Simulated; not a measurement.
Runs of the program on Sc2C. Symmetry: P-3m1, No. 164, trigonal system. The conventional cell has a = 3.333 Å, b = 3.333 Å, c = 5.650 Å, α = 90.00°, β = 90.00°, γ = 120.00°. Sc (site symmetry 3m) has 3 C at 2.28 Å as nearest neighbours. Around C (site symmetry -3m) lie 6 Sc at 2.28 Å. The cell comes from a database or a generator and needn't be the stable form of this composition.

| task | level | potentials or basis | spin | fixed moment (μB) | cell | k mesh | cutoff (eV) | smearing | empty bands summed for spectra up to | optics k mesh | broadening | gap on the mesh (eV) | moment (μB) | V0 of scaled cells (Å³/atom) | B0 (GPa) |
| --- | --- | --- | --- | --- | --- | --- | --- | --- | --- | --- | --- | --- | --- | --- | --- |
| optical spectrum | revPBE+D4 | all-electron LAPW, inner shells corrected to Dirac's equation | non-collinear, ferrimagnetic start | - | volume scaled by 1.15 | 7 × 7 × 4 | 249 | methfessel-paxton 0.05 eV | 6 eV | 7 × 7 × 4 | 0.15 eV | none | 0.37 | - | - |
| optical spectrum | PBEsol | all-electron LAPW, inner shells corrected to Dirac's equation | collinear, ferromagnetic start | - | cell strained at random at fixed volume | 9 × 9 × 5 | 276 | methfessel-paxton 0.05 eV | 8 eV | 9 × 9 × 5 | 0.1 eV | none | 0.36 | - | - |
| equation of state | PBE-PBEsol | all-electron LAPW, scalar-relativistic | collinear, random start, total moment locked | 0.0 | as given | 9 × 9 × 5 | - | fermi-dirac 0.025 eV | - | - | - | - | - | 18.06 | 104 |
| equation of state | r2SCAN+D4 | all-electron LAPW, Dirac moment of small components | collinear, ferromagnetic start | - | as given | 9 × 9 × 5 | - | tetrahedron | - | - | - | - | - | (b) | (a) |

Alike in all rows: basis error allowed 0.001 eV/atom.

Question: Fill in the values left out.

Answer: (a) 111; (b) 17.89.

Caveats: local fields are left out (some runs); spectra need much finer meshes, so this one isn't converged (some runs); independent-particle spectra lack excitons (some runs); the intraband (Drude) part of a metal's response may be missing (some runs); the starting moments weren't kept (some runs); the cell was scaled at fixed shape and fractional positions, which overstates the stiffness of a crystal with free parameters, most of all of layers and chains (some runs); the program listed the state as in doubt (some runs).

A gap of «none» marks a metal or a gap under the smearing width.

The runs don't all hold the same shells in valence.

Runs at the PBE level aren't shown here.

Run times: 4 timed runs behind this (inputs of 3 atoms) took 74 s to 5.8 min of wall time each, on 2 threads of Arm Neoverse V1. For example: r2SCAN+D4 equation of state, 5.3 min; PBE-PBEsol equation of state, 5.8 min. Each time covers all that its run computed. The hosts were shared with other jobs. The program was a development build.
